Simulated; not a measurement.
# Gd2SO2 (P-3m1): reference runs, part 2 of 2

The steps go on from the part before.

### Step 3. Single point, PBE, collinear spin, ferromagnetic start (atoms moved at random, drawn with an rms of 0.05 Å)

Input file input.yaml:

```yaml
crystal:
  lattice:
    - [3.851, 0.0, 0.0]
    - [-1.9255, 3.33506383, 0.0]
    - [0.0, 0.0, 6.664]
  atoms:
    - { symbol: Gd, position: [0.343365, 0.670486, 0.73733], spin: 7.0 }
    - { symbol: Gd, position: [0.660436, 0.331848, 0.265194], spin: 7.0 }
    - { symbol: S, position: [0.000247, -0.008483, 0.008557] }
    - { symbol: O, position: [0.678012, 0.323483, 0.622041] }
    - { symbol: O, position: [0.343261, 0.673444, 0.379298] }
hamiltonian:
  xc: pbe
  pseudopotentials: { kind: paw }
magnetization:
  spin_polarized: true
kpoints:
  mp_grid: { grid: [8, 8, 4] }
scf:
  occupations: { method: fermi_dirac, width: 0.05 }
output:
  forces: true
  stress: true
  eigenvalues: true
```

Potentials or basis: built-in PAW.

Run with:

```bash
$ dft run input.yaml --threads 2 --pin off --max-ram 5120MiB --backend cpu --events-out ev --progress --plain --runs-dir out
```

Output:

```text
Warning: RAYON_NUM_THREADS=2 ignored (pool sized by the plan → 2); use --threads N
Engine: dft, x86_64-unknown-linux-gnu
Pseudopotentials: kind: paw
Pseudopotential: Gd, paw, valence charge 18, recommended cutoff 420 eV (normal), Gd.paw
Pseudopotential: S, paw, valence charge 6, recommended cutoff 420 eV (normal), S.paw
Pseudopotential: O, paw, valence charge 6, recommended cutoff 420 eV (normal), O.paw
Functional definition: PBE
  parameter kappa = 0.804
  parameter beta = 0.06672455060314922
  exchange = pbe_x(kappa = kappa, mu = beta*pi^2/3)
  correlation = pbe_c(beta = beta)
Crystal: 5 atoms, lattice volume = 85.588 Å³
Basis set: ecut = 420 eV, 1655 PW (Γ), exchange–correlation on 54×54×90 points (8 copies of the dense FFT grid, shifted against one another)
Bands: 41, of which v1, the nominal top of the filled ones, is band 27 counted from 1 (26 counted from 0)
Symmetry: 1 space group operations
Space group: P1 (ITA 1), of the structure as read, at distance tolerance 4.4e-5 Å
Magnetic group: BNS 1.1 (UNI 1), of the structure as read, at distance tolerance 4.4e-5 Å
k-points: 132 of 256 (time reversal used)
Non-local potential: Gd, projectors of the file, l = 0: 3, l = 1: 2, l = 2: 2, l = 3: 3
Non-local potential: S, projectors of the file, l = 0: 2, l = 1: 2, l = 2: 2
Non-local potential: O, projectors of the file, l = 0: 2, l = 1: 2, l = 2: 1
PAW form: soft (Blöchl's): semilocal exchange-correlation on the pseudo side does not see the compensation charge
PAW one-centre angular grid: Gd, 590 points (default); XC on 64 Gauss nodes
PAW one-centre angular grid: S, 110 points (default); XC on 64 Gauss nodes
PAW one-centre angular grid: O, 110 points (default); XC on 64 Gauss nodes
Initial density: superposition of atomic densities (chi_scale 0.1, normalization cell, long waves kept (reshape's long-wave potential 0.35 eV rms))
[... 20 lines left out ...]
SCF iter  14: F=—  HF=-20711.777568 eV  |F-HF|=—  |Δ(HF+E_count)|=    1.14e0  Δρ=7.08e-3 (↑7.08e-3 ↓2.20e-3)  dr2=3.11e-2  dr2_m=1.47e-2  M=-0.000 μB ∫|m|=14.000 μB  β_m=0.80  ethr=9.26e-5  ⟨swp⟩=4.7  Hψ=31362  notcnv=0  defer=1195
SCF iter  15: F=—  HF=-20711.787071 eV  |F-HF|=—  |Δ(HF+E_count)|=   9.50e-3  Δρ=4.12e-3 (↑4.12e-3 ↓3.65e-3)  dr2=4.30e-2  dr2_m=1.05e-4  M=-0.000 μB ∫|m|=14.013 μB  β_m=0.67  ethr=5.76e-5  ⟨swp⟩=3.0  Hψ=22592  notcnv=0  defer=1308
SCF iter  16: F=—  HF=-20711.777805 eV  |F-HF|=—  |Δ(HF+E_count)|=   9.27e-3  Δρ=1.63e-3 (↑1.07e-3 ↓1.63e-3)  dr2=1.09e-3  dr2_m=1.18e-3  M=-0.000 μB ∫|m|=14.019 μB  β_m=0.67  ethr=5.76e-5  ⟨swp⟩=2.0  Hψ=18288  notcnv=0  defer=1622
SCF iter  17: F=—  HF=-20711.777451 eV  |F-HF|=—  |Δ(HF+E_count)|=   3.53e-4  Δρ=2.80e-4 (↑2.80e-4 ↓1.51e-4)  dr2=1.12e-4  dr2_m=1.86e-5  M=-0.000 μB ∫|m|=14.017 μB  β_m=0.73  ethr=2.02e-6  ⟨swp⟩=2.0  Hψ=18866  notcnv=0  defer=1616
SCF iter  18: F=—  HF=-20711.777471 eV  |F-HF|=—  |Δ(HF+E_count)|=   1.95e-5  Δρ=1.58e-4 (↑1.58e-4 ↓8.48e-5)  dr2=1.86e-5  dr2_m=1.01e-5  M=-0.000 μB ∫|m|=14.018 μB  β_m=0.66  ethr=2.07e-7  ⟨swp⟩=2.0  Hψ=17761  notcnv=0  defer=1618
SCF iter  19: F=—  HF=-20711.777470 eV  |F-HF|=—  |Δ(HF+E_count)|=   1.16e-6  Δρ=3.64e-5 (↑3.05e-5 ↓3.64e-5)  dr2=1.81e-6  dr2_m=4.24e-7  M=-0.000 μB ∫|m|=14.019 μB  β_m=0.83  ethr=3.44e-8  ⟨swp⟩=2.2  Hψ=17342  notcnv=0  defer=1618
SCF iter  20: F=—  HF=-20711.777471 eV  |F-HF|=—  |Δ(HF+E_count)|=   1.44e-6  Δρ=2.47e-5 (↑2.15e-5 ↓2.47e-5)  dr2=5.54e-7  dr2_m=2.89e-7  M=-0.000 μB ∫|m|=14.019 μB  β_m=0.79  ethr=3.35e-9  ⟨swp⟩=2.0  Hψ=17820  notcnv=0  defer=1618
SCF iter  21: F=—  HF=-20711.777471 eV  |F-HF|=—  |Δ(HF+E_count)|=   7.12e-8  Δρ=9.59e-6 (↑7.20e-6 ↓9.59e-6)  dr2=1.87e-7  dr2_m=8.79e-9  M=-0.000 μB ∫|m|=14.019 μB  β_m=0.70  ethr=1.03e-9  ⟨swp⟩=2.0  Hψ=15731  notcnv=0  defer=1618
SCF iter  22: F=-20711.777471 eV  HF=-20711.777471 eV  |F-HF|=8.38e-9  |Δ(HF+E_count)|=   2.69e-8  Δρ=2.09e-6 (↑2.09e-6 ↓1.82e-6)  dr2=1.09e-8  dr2_m=7.32e-10  M=-0.000 μB ∫|m|=14.019 μB  ethr=1.85e-10  ⟨swp⟩=13.4  Hψ=57781  notcnv=0
SCF 1 converged in 22 iterations: F = -20711.777471 eV  dr2 = 1.09e-8
WARN: the starting moments were not kept: 1 of 2 ended reversed and 1 kept their direction, counting a site from 0.1 μB. The largest reversed, site 1 (counted from 0, in the order of the report's site_moments_mub), started with +7.0 μB and closes at -6.8e0 μB in its sphere. The net magnetisation is 3.5e-13 μB in size, at most 0.1 of the 14 μB that the starting moments add up to as vectors. The SCF closed on another magnetic arrangement than the starting moments describe; that does not show which of the two is lower. To try another start: change the starting moments (crystal.atoms[].spin, magnetization.per_species, magnetization.initial_magnetization, or on a non-collinear deck that types none of these the spinor_matrix: blocks that start its atoms; where the total moment is fixed, keep their sum and leave initial_magnetization as it is; typed ones take the place of any that the run laid by itself, positive ones on a crystal's lanthanoids without a Hubbard term where scf.initial_density.shell_occupations: [] is typed); see also scf.mixing.spin_hold.
SCF converged after 22 iterations
Magnetization: -0.0000 μB (27.0000 up, 27.0000 down)
Absolute magnetization: 14.0198 μB (∫|ρ↑−ρ↓|, with the PAW one-centre terms)
Spin contamination: 7.0090 ħ² per cell (⟨S²⟩ above its minimum at these occupations)
Per-site moments (μB) at R_I (Å): [(6.791076770592059, 0.9526877244305062), (-6.793674307706659, 0.9587372683539218), (-0.001290197382147482, 1.149575213173456), (-0.004396672432400914, 0.9526877244305062), (0.0026459915640371706, 0.9587372683539218)]
Free energy (F): -20711.777471 eV
Harris-Foulkes:  -20711.777471 eV  (|F-HF|=8.38e-9)
Internal energy: -20711.777471 eV  (E = F + TS)
E sigma→0 (E₀):  -20711.777471 eV
Fermi energy:    11.882264 eV
--- Per-component energies (eV) ---
  E_band       = 28.215786
  E_kinetic    = 1266.417770
  E_local      = -4901.733322  (includes V_loc(G=0)·N_el)
  E_nonlocal   = 701.316244
  E_hartree    = 2016.442315
  E_xc         = -715.895369
  E_vxc        = -787.673772  (∫ρ·V_xc dr)
  E_paw        = -13814.549679  (= ΣΔE_a)
  E_vpaw       = -283.003563  (= ΣTr[D̂ρ^β])
  E_aug_tail   = 0.004854  (compensation charges beyond the density's cutoff)
  E_ewald      = -5263.780284
  E_smearing   = -0.000000  (= −TS)
  E_closure    = 0.000000  (closes the sum)
  Σ components = -20711.777471   (vs F -20711.777471, Δ=0.00e0)
--- Forces (eV/Å), atoms counted from 1 ---
  atom   1  Gd     0.02684862    -0.19352825    -2.31097332
  atom   2  Gd     0.27045497     0.01025281     2.49618671
  atom   3  S     -0.01406264     0.16136387    -0.49815383
  atom   4  O     -0.22829257     0.25938321     1.14332107
  atom   5  O     -0.05494594    -0.23747533    -0.83044149
  max |Σ_I F_I| component: 6.09e-5 eV/Å
--- Stress (GPa, compression-positive) ---
       -0.539882       0.399384      -0.020310
        0.399384       0.410794      -0.087917
       -0.020310      -0.087917      -0.724876
  P = ⅓ Tr σ = -0.2847 GPa (-2.847 kbar)
--- Band table (eV; the first three rows and the last of 264) ---
  k-point 0 ↑: bands = ["-32.3028", "-29.1217", "-10.0286", "-9.6167", "-9.6102", "-7.8263", "-7.2737", "-7.2641", "-5.0358", "-4.9258", "-0.5241", "7.4671", "7.8279", "7.8390", "7.8706", "8.0739", "8.0990", "8.2003", "8.2585", "8.4218", "8.4542", "8.5788", "8.6100", "8.6235", "10.3132", "10.3955", "10.6651", "13.4605", "13.5803", "13.5968", "13.6298", "13.6891", "13.7312", "13.7397", "14.8695", "15.0054", "15.0491", "15.6025", "17.0765", "17.1816", "17.2302"]
  k-point 1 ↑: bands = ["-32.3028", "-29.1218", "-10.0124", "-9.6166", "-9.6102", "-7.8810", "-7.2738", "-7.2643", "-5.0200", "-4.8628", "-0.5905", "7.4182", "7.7919", "7.8459", "7.9066", "8.0795", "8.0937", "8.1605", "8.2495", "8.2577", "8.2599", "8.8079", "8.8745", "8.9085", "10.3015", "10.3302", "10.3604", "13.4778", "13.5631", "13.5771", "13.6223", "13.6891", "13.7430", "13.7543", "14.7969", "15.1600", "15.2127", "16.0710", "16.7219", "16.8094", "17.4091"]
  k-point 2 ↑: bands = ["-32.3027", "-29.1218", "-9.9957", "-9.6166", "-9.6101", "-7.9346", "-7.2738", "-7.2644", "-5.0126", "-4.7918", "-0.6578", "7.3831", "7.7512", "7.8182", "7.9696", "8.0835", "8.0885", "8.1233", "8.1727", "8.1906", "8.2586", "8.9479", "9.0436", "9.3585", "9.7937", "10.2992", "10.3361", "13.5139", "13.5508", "13.5618", "13.6071", "13.6891", "13.7525", "13.7709", "14.7120", "15.3108", "15.3830", "16.5154", "16.5811", "16.7123", "17.3556"]
  k-point 131 ↓: bands = ["-32.1329", "-29.2347", "-10.1823", "-9.7574", "-9.5735", "-8.3523", "-7.6906", "-7.5172", "-4.4774", "-4.3774", "-0.3264", "6.6653", "8.0493", "8.0585", "8.1379", "8.2166", "8.2468", "8.2978", "8.3687", "8.3839", "8.6275", "8.7150", "9.2323", "9.2861", "9.5508", "10.1444", "10.2385", "13.3126", "13.3940", "13.4038", "13.5004", "13.5051", "13.5541", "13.5630", "14.9373", "15.9332", "16.9073", "17.3501", "17.4440", "17.5026", "17.9656"]
```

Run time: 66 s. Hardware: 2 threads of Intel Xeon Platinum 8488C (Sapphire Rapids), shared host; peak memory 1.2 GiB.

Results:

* Free energy: -20711.7775 eV
* Pressure: -0.3 GPa
* Largest force: 2.511 eV/Å
* Band gap on the k mesh: 2.51 eV, indirect (least direct gap 2.59 eV)
* Net moment: 0.00 μB per cell
* Absolute moment: 14.02 μB per cell
* Site moments: Gd +6.79, -6.79; S -0.00; O -0.00, +0.00 μB

Forces on the atoms (eV/Å):
```
Gd   0.027 -0.194 -2.311
Gd   0.270  0.010  2.496
S   -0.014  0.161 -0.498
O   -0.228  0.259  1.143
O   -0.055 -0.237 -0.830
```

Stress tensor (GPa, compression positive):
```
-0.54  0.40 -0.02
 0.40  0.41 -0.09
-0.02 -0.09 -0.72
```

Levels at points of the mesh, in eV from the valence-band top:
Spin up:
| k point | band 25 | band 26 | band 27 | band 28 | band 29 | band 30 |
| --- | --- | --- | --- | --- | --- | --- |
| (0.00, 0.00, 0.00) | -0.39 | -0.31 | -0.04 | 2.75 | 2.87 | 2.89 |
| (0.00, 0.00, -0.50) | -0.91 | -0.41 | -0.37 | 2.81 | 2.84 | 2.85 |
| (0.00, -0.50, 0.00) | -0.92 | -0.66 | -0.57 | 2.60 | 2.81 | 2.86 |
| (0.00, -0.50, -0.50) | -1.29 | -0.63 | -0.52 | 2.72 | 2.82 | 2.86 |
| (-0.50, 0.00, 0.00) | -0.90 | -0.70 | -0.55 | 2.64 | 2.82 | 2.84 |
| (-0.50, 0.00, -0.50) | -1.30 | -0.63 | -0.48 | 2.75 | 2.83 | 2.84 |
| (-0.50, -0.50, 0.00) | -0.89 | -0.69 | -0.55 | 2.65 | 2.81 | 2.86 |
| (-0.50, -0.50, -0.50) | -1.33 | -0.60 | -0.45 | 2.74 | 2.82 | 2.86 |
Spin down:
| k point | band 24 | band 25 | band 26 | band 27 | band 28 | band 29 | band 30 | band 31 |
| --- | --- | --- | --- | --- | --- | --- | --- | --- |
| (0.00, 0.00, 0.00) | -1.95 | -0.33 | -0.26 | 0.00 | 2.59 | 2.74 | 2.75 | 2.77 |
| (0.00, 0.00, -0.50) | -1.27 | -0.88 | -0.34 | -0.31 | 2.65 | 2.71 | 2.72 | 2.74 |
| (0.00, -0.50, 0.00) | -1.10 | -0.94 | -0.68 | -0.50 | 2.51 | 2.67 | 2.71 | 2.79 |
| (0.00, -0.50, -0.50) | -1.45 | -1.19 | -0.62 | -0.51 | 2.60 | 2.68 | 2.71 | 2.79 |
| (-0.50, 0.00, 0.00) | -1.08 | -0.90 | -0.72 | -0.49 | 2.54 | 2.67 | 2.71 | 2.79 |
| (-0.50, 0.00, -0.50) | -1.42 | -1.19 | -0.63 | -0.46 | 2.61 | 2.68 | 2.71 | 2.79 |
| (-0.50, -0.50, 0.00) | -1.07 | -0.88 | -0.65 | -0.52 | 2.51 | 2.68 | 2.69 | 2.79 |
| (-0.50, -0.50, -0.50) | -1.42 | -1.16 | -0.56 | -0.47 | 2.61 | 2.69 | 2.70 | 2.79 |

Caveat: spin-orbit coupling is left out, which moves the levels of the heavy elements; without U or exact exchange the f levels are misplaced, which can shift volumes; the starting moments weren't kept. The state reached can hang on the start; a lower one may exist.
